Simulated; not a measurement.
Crystal: TePd.

```xyz
4
Lattice="4.1521 0.0000 0.0000 -2.0760 3.5958 0.0000 0.0000 0.0000 5.6719" Properties=species:S:1:pos:R:3 pbc="T T T"
Te    2.0761    1.1986    4.2539
Te    0.0000    2.3972    1.4180
Pd    0.0000    0.0000    2.8359
Pd    0.0000    0.0000    0.0000
```

Base run:

| Property | Result |
| --- | --- |
| Program | unnamed code |
| Functional | r2SCAN |
| Potentials or basis | built-in PAW |
| Cutoff | 500 eV (not typed: the program's choice for these potentials) |
| k mesh | 7 × 7 × 5 |
| Occupations | fermi-dirac, width 0.05 eV |
| Spin | no spin polarisation |

Its results: band gap on the k mesh none (metal or under the smearing width); pressure 3.1 GPa.

Question: The run is repeated on the same cell with these changes: functional from r2SCAN to LDA; cutoff from 500 eV (not typed: the program's choice for these potentials) to 420 eV (not typed: the program's choice for these potentials). What comes out?

Answer: Band gap on the k mesh none (metal or under the smearing width); pressure -3.4 GPa.

Caveats: spin-orbit coupling is left out, which moves the levels of the heavy elements; the PAW data sets come from PBE, with cores solved anew for the run's functional, which leaves a small shift of forces and pressure.

Wall times with 4 atoms in the input: r2SCAN band structure, 16 s on 2 threads of AMD EPYC 7R43 (Zen 3); LDA band structure, 19 s on one thread of Intel Xeon at 2.3 GHz. This isn't a like-for-like benchmark. The hosts were shared, and the program was a development build.
